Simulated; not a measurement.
# ScTe: which structure is lowest, part 3 of 3

Aim: relax 2 candidate structures of ScTe by the same steps and rank them by energy.

DFT PBE, scalar-relativistic, plane waves, PAW.

## 7. Full relaxation (candidate B)

The COD entry's cell or inner coordinates are ideal or old and differ from later refinements, so a difference from it is no clean test against experiment.

File input.yaml:

```yaml
crystal:
  lattice:
    - [4.0969002266, 0.0, 0.0]
    - [-2.0484501133, 3.548019673, 0.0]
    - [0.0, 0.0, 13.602]
  atoms:
    - { symbol: Sc, position: [0.3333333333, 0.6666666667, 0.6183] }
    - { symbol: Sc, position: [0.6666666667, 0.3333333333, 0.1183] }
    - { symbol: Sc, position: [0.3333333333, 0.6666666667, 0.8817] }
    - { symbol: Sc, position: [0.6666666667, 0.3333333333, 0.3817] }
    - { symbol: Te, position: [0.3333333333, 0.6666666667, 0.25] }
    - { symbol: Te, position: [0.6666666667, 0.3333333333, 0.75] }
    - { symbol: Te, position: [0.0, 0.0, 0.0] }
    - { symbol: Te, position: [0.0, 0.0, 0.5] }
basis:
  ecutwfc: 420
kpoints:
  mp_grid: { grid: [12, 12, 4] }
hamiltonian:
  xc: pbe
scf:
  occupations: { method: gaussian, width: 0.1 }
output:
  forces: true
  stress: true
  eigenvalues: true
relax:
  adjacent_minimum: "off"
  f_tol: 0.01
  max_steps: 80
  cell: { stress_tol: 0.05 }
```

Launch:

```
dft run input.yaml --threads 1 --pin off --max-ram 2560MiB --backend cpu --events-out ev --progress --plain --runs-dir out
```

Standard output:

```text
Warning: RAYON_NUM_THREADS=1 ignored (pool sized by the plan → 1); use --threads N
Engine: dft, aarch64-unknown-linux-gnu
Pseudopotentials: kind: paw
Pseudopotential: Sc, paw, valence charge 11, recommended cutoff 420 eV (normal), Sc.paw
Pseudopotential: Te, paw, valence charge 16, recommended cutoff 420 eV (normal), Te.paw
Functional definition: PBE
  parameter kappa = 0.804
  parameter beta = 0.06672455060314922
  exchange = pbe_x(kappa = kappa, mu = beta*pi^2/3)
  correlation = pbe_c(beta = beta)
Crystal: 8 atoms, lattice volume = 197.717 Å³
Basis set: ecut = 420 eV, 3849 PW (Γ), exchange–correlation on 60×60×192 points (8 copies of the dense FFT grid, shifted against one another)
Bands: 65, of which v1, the nominal top of the filled ones, is band 54 counted from 1 (53 counted from 0)
Symmetry: 24 space group operations
Space group: P63/mmc (ITA 194), of the structure as read, at distance tolerance 5.8e-5 Å
k-points: 57 of 576
Non-local potential: Sc, projectors of the file, l = 0: 3, l = 1: 2, l = 2: 3, l = 3: 1
Non-local potential: Te, projectors of the file, l = 0: 2, l = 1: 2, l = 2: 2, l = 3: 2
PAW form: soft (Blöchl's): semilocal exchange-correlation on the pseudo side does not see the compensation charge
PAW one-centre angular grid: Sc, 590 points (default); XC on 64 Gauss nodes
PAW one-centre angular grid: Te, 590 points (default); XC on 64 Gauss nodes
Initial density: superposition of atomic densities (neutral atoms: chi_scale 0, normalization atom), corrected by the library's trained network
Initial wavefunctions: pseudopotential atomic-orbital guess
Functional: x = pbe(κ = 0.804, μ = 0.2195149727645171), c = pbe(β = 0.06672455060314922)
SCF iter   1: F=—  HF=-36472.324869 eV  |F-HF|=—  |Δ(HF+E_count)|=         —  Δρ=1.73e-3  dr2=7.86e-3  ethr=1.77e-3  ⟨swp⟩=6.0  Hψ=14395  notcnv=0
preconditioner: auto → Kerker (q_TF=auto, 2.467 Å⁻¹)  [metal: Δε(μ)=0.005 eV  Ē_g=6.632 eV  σ=0.100 eV  W_gap=0.03  n_scr=52 (ndim 8)  ℏωp=15.8 eV  f_vac=0.000  D(μ)=4.60/eV (n_scr^D=38)]
SCF iter   2: F=—  HF=-36472.321639 eV  |F-HF|=—  |Δ(HF+E_count)|=   3.23e-3  Δρ=1.17e-3  dr2=4.32e-3  ethr=7.28e-6  ⟨swp⟩=2.1  Hψ=7264  notcnv=0  defer=9
SCF iter   3: F=—  HF=-36472.321530 eV  |F-HF|=—  |Δ(HF+E_count)|=   1.09e-4  Δρ=4.44e-4  dr2=3.59e-4  ethr=4.00e-6  ⟨swp⟩=2.0  Hψ=6394  notcnv=0  defer=9
SCF iter   4: F=—  HF=-36472.321231 eV  |F-HF|=—  |Δ(HF+E_count)|=   2.99e-4  Δρ=2.30e-4  dr2=1.10e-4  ethr=3.33e-7  ⟨swp⟩=2.0  Hψ=5777  notcnv=0  defer=9
SCF iter   5: F=—  HF=-36472.321177 eV  |F-HF|=—  |Δ(HF+E_count)|=   5.39e-5  Δρ=7.43e-5  dr2=1.05e-5  ethr=1.01e-7  ⟨swp⟩=2.0  Hψ=6408  notcnv=0  defer=9
SCF iter   6: F=—  HF=-36472.321261 eV  |F-HF|=—  |Δ(HF+E_count)|=   8.39e-5  Δρ=1.63e-5  dr2=8.43e-7  ethr=9.76e-9  ⟨swp⟩=2.0  Hψ=6416  notcnv=0  defer=9
SCF iter   7: F=-36472.321261 eV  HF=-36472.321261 eV  |F-HF|=5.45e-8  |Δ(HF+E_count)|=   4.50e-8  Δρ=3.40e-6  dr2=7.37e-8  ethr=9.26e-11  ⟨swp⟩=9.3  Hψ=17303  notcnv=0
SCF 1 converged in 7 iterations: F = -36472.321261 eV  dr2 = 7.37e-8
relax step   1: F+E_penalty+E_count = -36472.32126071 eV  Δ(F+E_penalty+E_count) = +0.000e0 eV  max|allowed force component| = 3.988e-2 eV/Å  Δτ_max = 0.0000 Å  P = +2.167 GPa  Ω = 197.717 Å³  (7 SCF iters, dr2 threshold 1.00e-7 eV, accepted)
Crystal: 8 atoms, lattice volume = 210.552 Å³
Basis set: ecut = 420 eV, 4073 PW (Γ), exchange–correlation on 60×60×192 points (8 copies of the dense FFT grid, shifted against one another)
Initial density: handed on by an earlier stage of this run
Initial wavefunctions: those handed on with the density
iter 1 solved again at ethr=7.10e-5 eV; its pass at ethr=3.10e-3 eV (dr2=7.67e-2 eV) is discarded
SCF iter   1: F=—  HF=-36472.342662 eV  |F-HF|=—  |Δ(HF+E_count)|=         —  Δρ=3.80e-3  dr2=7.84e-2  ethr=7.10e-5  ⟨swp⟩=1.1  Hψ=18044  notcnv=0
preconditioner: auto → Kerker (q_TF=auto, 2.441 Å⁻¹)  [metal: Δε(μ)=0.011 eV  Ē_g=6.514 eV  σ=0.100 eV  W_gap=0.06  n_scr=52 (ndim 8)  ℏωp=15.4 eV  f_vac=0.000  D(μ)=5.27/eV (n_scr^D=38)]
SCF iter   2: F=—  HF=-36472.328155 eV  |F-HF|=—  |Δ(HF+E_count)|=   1.45e-2  Δρ=1.93e-3  dr2=2.43e-2  ethr=7.10e-5  ⟨swp⟩=2.0  Hψ=4394  notcnv=0
SCF iter   3: F=—  HF=-36472.322165 eV  |F-HF|=—  |Δ(HF+E_count)|=   5.99e-3  Δρ=5.26e-4  dr2=2.79e-3  ethr=2.25e-5  ⟨swp⟩=2.0  Hψ=4530  notcnv=0
SCF iter   4: F=—  HF=-36472.321733 eV  |F-HF|=—  |Δ(HF+E_count)|=   4.33e-4  Δρ=2.16e-4  dr2=5.57e-4  ethr=2.58e-6  ⟨swp⟩=2.0  Hψ=4647  notcnv=0
SCF iter   5: F=—  HF=-36472.321762 eV  |F-HF|=—  |Δ(HF+E_count)|=   2.97e-5  Δρ=7.32e-5  dr2=6.40e-5  ethr=5.16e-7  ⟨swp⟩=2.0  Hψ=4614  notcnv=0
SCF iter   6: F=—  HF=-36472.321748 eV  |F-HF|=—  |Δ(HF+E_count)|=   1.39e-5  Δρ=3.46e-5  dr2=3.60e-6  ethr=5.93e-8  ⟨swp⟩=2.2  Hψ=6612  notcnv=0
SCF iter   7: F=-36472.321748 eV  HF=-36472.321749 eV  |F-HF|=1.22e-7  |Δ(HF+E_count)|=   1.88e-7  Δρ=9.87e-6  dr2=3.90e-7  ethr=7.41e-10  ⟨swp⟩=9.8  Hψ=16360  notcnv=0
SCF 2 converged in 7 iterations: F = -36472.321748 eV  dr2 = 3.90e-7
relax step   2: F+E_penalty+E_count = -36472.32174847 eV  Δ(F+E_penalty+E_count) = -4.878e-4 eV  max|allowed force component| = 5.437e-3 eV/Å  Δτ_max = 0.0116 Å  P = -1.896 GPa  Ω = 210.552 Å³  energy of the carried Pulay correction = -2.042e-3 eV  (7 SCF iters, dr2 threshold 8.00e-7 eV, accepted)
Crystal: 8 atoms, lattice volume = 204.362 Å³
Basis set: ecut = 420 eV, 3911 PW (Γ), exchange–correlation on 60×60×192 points (8 copies of the dense FFT grid, shifted against one another)
iter 1 solved again at ethr=1.40e-5 eV; its pass at ethr=3.10e-3 eV (dr2=1.51e-2 eV) is discarded
SCF iter   1: F=—  HF=-36472.366600 eV  |F-HF|=—  |Δ(HF+E_count)|=         —  Δρ=1.76e-3  dr2=1.54e-2  ethr=1.40e-5  ⟨swp⟩=1.1  Hψ=17231  notcnv=0
preconditioner: auto → Kerker (q_TF=auto, 2.453 Å⁻¹)  [metal: Δε(μ)=0.006 eV  Ē_g=6.486 eV  σ=0.100 eV  W_gap=0.03  n_scr=52 (ndim 8)  ℏωp=15.6 eV  f_vac=0.000  D(μ)=5.13/eV (n_scr^D=38)]
SCF iter   2: F=—  HF=-36472.363689 eV  |F-HF|=—  |Δ(HF+E_count)|=   2.91e-3  Δρ=8.81e-4  dr2=4.44e-3  ethr=1.40e-5  ⟨swp⟩=2.0  Hψ=4219  notcnv=0
SCF iter   3: F=—  HF=-36472.362552 eV  |F-HF|=—  |Δ(HF+E_count)|=   1.14e-3  Δρ=2.28e-4  dr2=3.98e-4  ethr=4.11e-6  ⟨swp⟩=2.0  Hψ=4591  notcnv=0
SCF iter   4: F=—  HF=-36472.362603 eV  |F-HF|=—  |Δ(HF+E_count)|=   5.04e-5  Δρ=8.63e-5  dr2=7.34e-5  ethr=3.68e-7  ⟨swp⟩=2.0  Hψ=4614  notcnv=0
SCF iter   5: F=—  HF=-36472.362594 eV  |F-HF|=—  |Δ(HF+E_count)|=   8.21e-6  Δρ=2.61e-5  dr2=7.15e-6  ethr=6.80e-8  ⟨swp⟩=2.0  Hψ=4508  notcnv=0
SCF iter   6: F=-36472.362593 eV  HF=-36472.362593 eV  |F-HF|=2.98e-7  |Δ(HF+E_count)|=   1.20e-6  Δρ=1.23e-5  dr2=5.74e-7  ethr=7.41e-10  ⟨swp⟩=6.5  Hψ=17776  notcnv=0
SCF 3 converged in 6 iterations: F = -36472.362593 eV  dr2 = 5.74e-7
relax step   3: F+E_penalty+E_count = -36472.36259281 eV  Δ(F+E_penalty+E_count) = -4.084e-2 eV  max|allowed force component| = 7.089e-4 eV/Å  Δτ_max = 0.0032 Å  P = -0.112 GPa  Ω = 204.362 Å³  energy of the carried Pulay correction = -1.084e-3 eV  (6 SCF iters, dr2 threshold 8.00e-7 eV, accepted)
Crystal: 8 atoms, lattice volume = 203.997 Å³
iter 1 solved again at ethr=5.10e-8 eV; its pass at ethr=3.10e-3 eV (dr2=5.50e-5 eV) is discarded
SCF iter   1: F=—  HF=-36472.362682 eV  |F-HF|=—  |Δ(HF+E_count)|=         —  Δρ=1.12e-4  dr2=5.60e-5  ethr=5.10e-8  ⟨swp⟩=2.0  Hψ=16815  notcnv=0
preconditioner: auto → Kerker (q_TF=auto, 2.454 Å⁻¹)  [metal: Δε(μ)=0.004 eV  Ē_g=6.533 eV  σ=0.100 eV  W_gap=0.02  n_scr=52 (ndim 8)  ℏωp=15.6 eV  f_vac=0.000  D(μ)=5.07/eV (n_scr^D=38)]
SCF iter   2: F=—  HF=-36472.362708 eV  |F-HF|=—  |Δ(HF+E_count)|=   2.63e-5  Δρ=5.43e-5  dr2=1.46e-5  ethr=5.10e-8  ⟨swp⟩=2.0  Hψ=4230  notcnv=0
SCF iter   3: F=—  HF=-36472.362775 eV  |F-HF|=—  |Δ(HF+E_count)|=   6.65e-5  Δρ=1.38e-5  dr2=8.24e-7  ethr=1.35e-8  ⟨swp⟩=2.0  Hψ=4637  notcnv=0
SCF iter   4: F=—  HF=-36472.362774 eV  |F-HF|=—  |Δ(HF+E_count)|=   7.68e-8  Δρ=4.73e-6  dr2=1.04e-7  ethr=7.63e-10  ⟨swp⟩=2.0  Hψ=4770  notcnv=0
iter 5 did not close the SCF: its close was put off for the readings that it lacked (scf_convergence_deferred on its scf_iter line)
SCF iter   5: F=-36472.362774 eV  HF=-36472.362775 eV  |F-HF|=5.58e-9  |Δ(HF+E_count)|=   1.49e-8  Δρ=1.63e-6  dr2=1.75e-8  ethr=9.63e-11  ⟨swp⟩=2.0  Hψ=4615  notcnv=0
SCF iter   6: F=-36472.362775 eV  HF=-36472.362775 eV  |F-HF|=2.11e-9  |Δ(HF+E_count)|=   1.23e-9  Δρ=6.75e-7  dr2=3.13e-9  ethr=1.62e-11  ⟨swp⟩=2.8  Hψ=11699  notcnv=0
SCF 4 converged in 6 iterations: F = -36472.362775 eV  dr2 = 3.13e-9
relax step   4: F+E_penalty+E_count = -36472.36277450 eV  Δ(F+E_penalty+E_count) = -1.817e-4 eV  max|allowed force component| = 1.179e-3 eV/Å  Δτ_max = 0.0004 Å  P = +0.003 GPa  Ω = 203.997 Å³  energy of the carried Pulay correction = -1.026e-3 eV  (6 SCF iters, dr2 threshold 3.41e-8 eV, accepted)
Initial wavefunctions: pseudopotential atomic-orbital guess (no wavefunctions were taken with the density)
iter 1 solved again at ethr=2.31e-7 eV; its pass at ethr=3.10e-3 eV (dr2=2.50e-4 eV) is discarded
SCF iter   1: F=—  HF=-36472.363157 eV  |F-HF|=—  |Δ(HF+E_count)|=         —  Δρ=1.71e-4  dr2=1.58e-6  ethr=2.31e-7  ⟨swp⟩=4.3  Hψ=24557  notcnv=0
preconditioner: auto → Kerker (q_TF=auto, 2.454 Å⁻¹)  [metal: Δε(μ)=0.004 eV  Ē_g=6.536 eV  σ=0.100 eV  W_gap=0.02  n_scr=52 (ndim 8)  ℏωp=15.6 eV  f_vac=0.000  D(μ)=5.06/eV (n_scr^D=38)]
SCF iter   2: F=—  HF=-36472.363644 eV  |F-HF|=—  |Δ(HF+E_count)|=   4.88e-4  Δρ=8.69e-5  dr2=4.15e-7  ethr=1.46e-9  ⟨swp⟩=3.4  Hψ=7278  notcnv=0
SCF iter   3: F=—  HF=-36472.363779 eV  |F-HF|=—  |Δ(HF+E_count)|=   1.35e-4  Δρ=6.15e-6  dr2=5.95e-9  ethr=3.85e-10  ⟨swp⟩=2.7  Hψ=6713  notcnv=0
SCF iter   4: F=—  HF=-36472.363780 eV  |F-HF|=—  |Δ(HF+E_count)|=   5.99e-7  Δρ=5.98e-7  dr2=4.39e-10  ethr=5.51e-12  ⟨swp⟩=2.0  Hψ=4554  notcnv=0
SCF iter   5: F=—  HF=-36472.363780 eV  |F-HF|=—  |Δ(HF+E_count)|=   4.64e-9  Δρ=1.09e-7  dr2=1.42e-10  ethr=1.00e-12  ⟨swp⟩=1.3  Hψ=3729  notcnv=0
SCF iter   6: F=-36472.363780 eV  HF=-36472.363780 eV  |F-HF|=2.18e-11  |Δ(HF+E_count)|=  7.28e-12  Δρ=4.77e-8  dr2=2.79e-11  ethr=1.00e-12  ⟨swp⟩=5.5  Hψ=11846  notcnv=0
SCF 5 converged in 6 iterations: F = -36472.363780 eV  dr2 = 2.79e-11
relax step   5: F+E_penalty+E_count = -36472.36377956 eV  Δ(F+E_penalty+E_count) = -1.005e-3 eV  max|allowed force component| = 1.158e-3 eV/Å  Δτ_max = 0.0000 Å  P = +0.002 GPa  Ω = 203.997 Å³  stress off target by 2.56e-3 GPa  SCF on the basis re-selected at this cell (its energy is not comparable with the rows above)  (6 SCF iters)
basis re-selected at this cell: Δ(F+E_penalty+E_count) = -1.005e-3 eV, ΔP = -0.001 GPa vs the last step (what re-selecting the basis moved, of the pressure what is left beyond the Pulay correction that the steps carried, after the strain that the cell walked since its last selection, with what the two solves' SCF thresholds leave and, on support functions, any second-order correction that the steps lacked; it is no measure of the basis error at this ecutwfc). This SCF's stress stands 2.56e-3 GPa from its target on what of the cell is left free (relax.cell.stress_tol is 5.00e-2 GPa) and its largest allowed force component is 1.16e-3 eV/Å (relax.f_tol is 1.00e-2 eV/Å): within both
SCF converged after 6 iterations
Free energy (F): -36472.363780 eV
Harris-Foulkes:  -36472.363780 eV  (|F-HF|=2.18e-11)
Internal energy: -36472.338473 eV  (E = F + TS)
E sigma→0 (E₀):  -36472.351126 eV
Entropy (-TS):   -0.025306 eV (-3.163 meV/atom)
Fermi energy:    11.814742 eV
--- Per-component energies (eV) ---
  E_band       = -1536.055628
  E_kinetic    = 1776.100410
  E_local      = -7794.303260  (includes V_loc(G=0)·N_el)
  E_nonlocal   = -904.451210
  E_hartree    = 4160.312726
  E_xc         = -920.079636
  E_vxc        = -941.236449  (∫ρ·V_xc dr)
  E_paw        = -22476.646119  (= ΣΔE_a)
  E_vpaw       = -1992.789789  (= ΣTr[D̂ρ^β])
  E_aug_tail   = -0.000788  (compensation charges beyond the density's cutoff)
  E_ewald      = -10313.270596
  E_smearing   = -0.025306  (= −TS)
  E_closure    = -0.000000  (closes the sum)
  Σ components = -36472.363780   (vs F -36472.363780, Δ=0.00e0)
--- Forces (eV/Å), atoms counted from 1 ---
  atom   1  Sc    -0.00000000     0.00000000    -0.00115837
  atom   2  Sc    -0.00000000    -0.00000000    -0.00115837
  atom   3  Sc    -0.00000000     0.00000000     0.00115837
  atom   4  Sc     0.00000000    -0.00000000     0.00115837
  atom   5  Te    -0.00000000     0.00000000     0.00000000
  atom   6  Te     0.00000000    -0.00000000     0.00000000
  atom   7  Te     0.00000000    -0.00000000     0.00000000
  atom   8  Te     0.00000000    -0.00000000     0.00000000
  max |Σ_I F_I| component: 2.39e-18 eV/Å
--- Stress (GPa, compression-positive) ---
        0.001033       0.000000       0.000000
       -0.000000       0.001033       0.000000
        0.000000       0.000000       0.002559
  P = ⅓ Tr σ = 0.0015 GPa (0.015 kbar)
--- Band table (eV; the first three rows and the last of 57) ---
  k-point 0: bands = ["-38.6973", "-38.6954", "-38.6944", "-38.6925", "-26.0239", "-26.0239", "-26.0239", "-26.0239", "-25.9933", "-25.9933", "-25.9916", "-25.9916", "-25.9916", "-25.9916", "-25.7654", "-25.7654", "-25.7654", "-25.7654", "-25.7538", "-25.7538", "-25.7516", "-25.7516", "-25.7516", "-25.7516", "-17.3592", "-17.3591", "-17.3591", "-17.3582", "-17.3582", "-17.3546", "-17.3546", "-17.3536", "-17.3536", "-17.3298", "-17.3146", "-17.2849", "-1.4961", "-1.1539", "-0.7897", "-0.2949", "5.4394", "7.0604", "7.3925", "8.2545", "8.2545", "8.6772", "8.6772", "9.2320", "9.2320", "10.0289", "10.2454", "10.2454", "11.2302", "11.7393", "11.7393", "11.8202", "11.8202", "12.0013", "12.2937", "12.2937", "12.3903", "12.3903", "12.4417", "12.9173", "12.9173"]
  k-point 1: bands = ["-38.6971", "-38.6959", "-38.6939", "-38.6927", "-26.0239", "-26.0239", "-26.0239", "-26.0239", "-25.9933", "-25.9933", "-25.9916", "-25.9916", "-25.9916", "-25.9916", "-25.7654", "-25.7654", "-25.7654", "-25.7654", "-25.7538", "-25.7538", "-25.7516", "-25.7516", "-25.7516", "-25.7516", "-17.3590", "-17.3590", "-17.3584", "-17.3584", "-17.3565", "-17.3544", "-17.3544", "-17.3537", "-17.3537", "-17.3380", "-17.3063", "-17.2876", "-1.4641", "-1.2416", "-0.6809", "-0.3506", "5.5693", "6.4974", "8.0486", "8.2931", "8.2931", "8.5675", "8.5675", "9.4038", "9.4038", "9.6414", "10.0807", "10.0807", "11.4130", "11.7683", "11.7683", "11.8857", "11.8937", "11.8937", "12.2839", "12.2839", "12.5649", "12.5649", "12.5901", "12.8408", "12.8408"]
  k-point 2: bands = ["-38.6966", "-38.6966", "-38.6932", "-38.6932", "-26.0239", "-26.0239", "-26.0239", "-26.0239", "-25.9933", "-25.9933", "-25.9916", "-25.9916", "-25.9916", "-25.9916", "-25.7654", "-25.7654", "-25.7654", "-25.7654", "-25.7538", "-25.7538", "-25.7516", "-25.7516", "-25.7516", "-25.7516", "-17.3587", "-17.3587", "-17.3587", "-17.3587", "-17.3540", "-17.3540", "-17.3540", "-17.3540", "-17.3489", "-17.3489", "-17.2953", "-17.2953", "-1.3728", "-1.3728", "-0.4971", "-0.4971", "5.9386", "5.9386", "8.4045", "8.4045", "8.4045", "8.4045", "8.8781", "8.8781", "9.7404", "9.7404", "9.7404", "9.7404", "11.6720", "11.6720", "11.8452", "11.8452", "11.8452", "11.8452", "12.5920", "12.5920", "12.5920", "12.5920", "12.8519", "12.8519", "12.8519"]
  k-point 56: bands = ["-38.6944", "-38.6944", "-38.6916", "-38.6916", "-26.0231", "-26.0231", "-26.0230", "-26.0230", "-25.9915", "-25.9915", "-25.9906", "-25.9906", "-25.9906", "-25.9906", "-25.7663", "-25.7663", "-25.7657", "-25.7657", "-25.7522", "-25.7522", "-25.7499", "-25.7499", "-25.7496", "-25.7496", "-17.3902", "-17.3902", "-17.3846", "-17.3846", "-17.3787", "-17.3787", "-17.3758", "-17.3758", "-17.3297", "-17.3297", "-17.2888", "-17.2888", "-0.3640", "-0.3640", "0.0178", "0.0178", "6.2554", "6.2554", "6.6724", "6.6724", "6.8139", "6.8139", "7.3582", "7.3582", "7.9816", "7.9816", "8.1698", "8.1698", "12.0898", "12.0898", "12.2134", "12.2134", "12.3679", "12.3679", "13.0192", "13.0192", "13.0683", "13.0683", "13.2800", "13.2800", "13.4143"]
--- Relaxed structure (4 steps of the walk, 4 accepted, 1 SCFs on fresh bases) ---
  F+E_penalty+E_count = -36472.36377956 eV   max|allowed force component| = 1.158e-3 eV/Å   (the final SCF, on the basis selected at the relaxed cell)
  cell:  # Å, volume = 203.9973 Å³
    - [4.13333010559675, -8.465016937595279e-36, 0.0]
    - [-2.066665052798375, 3.579568873673802, 0.0]
    - [0.0, 0.0, 13.787756276083996]
  atoms:
    - { symbol: Sc, position: [0.33333333333333326, 0.6666666666666665, 0.6189446406935751] }
    - { symbol: Sc, position: [0.6666666666666666, 0.33333333333333326, 0.11894464069357506] }
    - { symbol: Sc, position: [0.33333333333333326, 0.6666666666666665, 0.8810553593064248] }
    - { symbol: Sc, position: [0.6666666666666666, 0.33333333333333326, 0.38105535930642487] }
    - { symbol: Te, position: [0.33333333333333326, 0.6666666666666665, 0.24999999999999997] }
    - { symbol: Te, position: [0.6666666666666666, 0.33333333333333326, 0.7499999999999999] }
    - { symbol: Te, position: [1.3416481987836719e-34, 8.029187092025602e-35, -3.985451303063914e-21] }
    - { symbol: Te, position: [1.2964133419271896e-34, 7.124489954895956e-35, 0.49999999999999994] }
```

It took 3.6 min on 1 thread of Arm Neoverse V2, shared host; peak memory 0.81 GiB.

Step by step:

```csv
step,energy from step 1 (eV/cell),largest force component (eV/Å),pressure (GPa),volume (Å³)
1,0.0000,0.0399,2.17,197.72
2,-0.0005,0.0054,-1.90,210.55
3,-0.0413,0.0007,-0.11,204.36
4,-0.0415,0.0012,0.00,204.00
5,-0.0425,0.0012,0.00,204.00
```

Step 1 is the start. Step 5 repeats the geometry before it on a plane-wave basis chosen anew for that cell, so its energy need not be comparable with the rows above.

|  | before | after | change |
| --- | --- | --- | --- |
| a (Å) | 4.097 | 4.133 | +0.9 % |
| b (Å) | 4.097 | 4.133 | +0.9 % |
| c (Å) | 13.602 | 13.788 | +1.4 % |
| volume (Å³/atom) | 24.71 | 25.50 | +3.2 % |
| shortest distance (Å) | 2.861 | 2.896 | +1.2 % |
| space group (0.01 Å) | P6_3/mmc | P6_3/mmc | same |

Forces and stress were held to the start's 24 operations: a distortion of lower symmetry was not tested.

## 8. Ranking

What follows sums up all 3 parts.

Formation energies count from the elements, computed with the same settings in runs not shown here.

```
candidate                                                    start  space group at the end  atoms  volume (Å³/atom)  energy above the lowest (meV/atom)  gap on the mesh (eV)  formation energy (eV/atom)
        A  structure reported for this formula (P6_3/mmc, No. 194)                P6_3/mmc      4             25.71                                 0.0                  0.00                      -1.174
        B  structure reported for this formula (P6_3/mmc, No. 194)                P6_3/mmc      8             25.50                                14.3                  0.00                      -1.160
```

**Reading.** The lowest is A, in P6_3/mmc; B follows 14 meV/atom higher. The ranking holds among these candidates alone. With -1.17 eV/atom the lowest lies under the elements, which doesn't yet make it stable against other compounds of them. Spin-orbit coupling is left out for Te.
